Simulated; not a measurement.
# Stress against strain in GaP

```yaml
crystal:
  lattice:
    - [0.00000, 2.72525, 2.72525]
    - [2.72525, 0.00000, 2.72525]
    - [2.72525, 2.72525, 0.00000]
  atoms:
    - { symbol: Ga, position: [0.00000, 0.00000, 0.00000] }
    - { symbol: P, position: [0.75000, 0.75000, 0.75000] }
```

Atom numbers follow the list: Ga1, P2.

Conventional cell: a = 5.451 Å, b = 5.451 Å, c = 5.451 Å, α = 90.00°, β = 90.00°, γ = 90.00°. Ga (atom 1) has 4 P at 2.36 Å as nearest neighbours. P (atom 2) is surrounded by 4 Ga at 2.36 Å.

The cell is COD entry 9008846, as deposited and not checked against the literature; nothing was relaxed.

Method: DFT, PBEsol, all-electron LAPW, scalar-relativistic.

Settings: a Γ-centred 12×12×12 k mesh, Fermi–Dirac smearing of 0.08 eV, basis error target 0.5 meV/atom, no spin polarisation.

The strain is applied along the Cartesian axes of the cell as listed (the other components stay zero). Fractional coordinates are held (clamped ions).

σ is the change of stress from the unstrained cell, whose pressure is -0.57 GPa (positive in compression); in σ tension is positive, so slopes are stress–strain coefficients at that pressure.

Only quantities that a quadratic follows smoothly over the whole series are listed; rougher ones are left out.

```
εxx = εyy  σzz (GPa)  σxx (GPa)
  -0.0200      -2.59      -4.16
  -0.0100      -1.22      -1.98
   0.0000       0.00       0.00
   0.0200       2.05       3.46
```

Problem. Fit the series and read off the stiffness at zero strain.

Solution. Least-squares fits y = p0 + p1 x + p2 x² to the rows give σzz (GPa): p1 = 116, p2 = -680; σxx (GPa): p1 = 190, p2 = -890. So 2 C12 = 116 GPa and C11 + C12 = 190 GPa.

Problem. One run, at εxx = εyy = 0.0100, is withheld. Predict its row.

Solution. The fits give 1.09, 1.82; the run gave 1.08, 1.81.

Time and hardware: 5 timed runs behind this (inputs of 2 atoms) needed 40 to 65 s of wall time each (median 64 s), on one thread of Arm Neoverse V1 or Arm Neoverse V2. Launch command: `dft run input.yaml --threads 1 --pin off --max-ram 3072MiB --backend cpu --events-out ev --progress --plain --runs-dir out`. The hosts were shared with other jobs. The program was a development build.
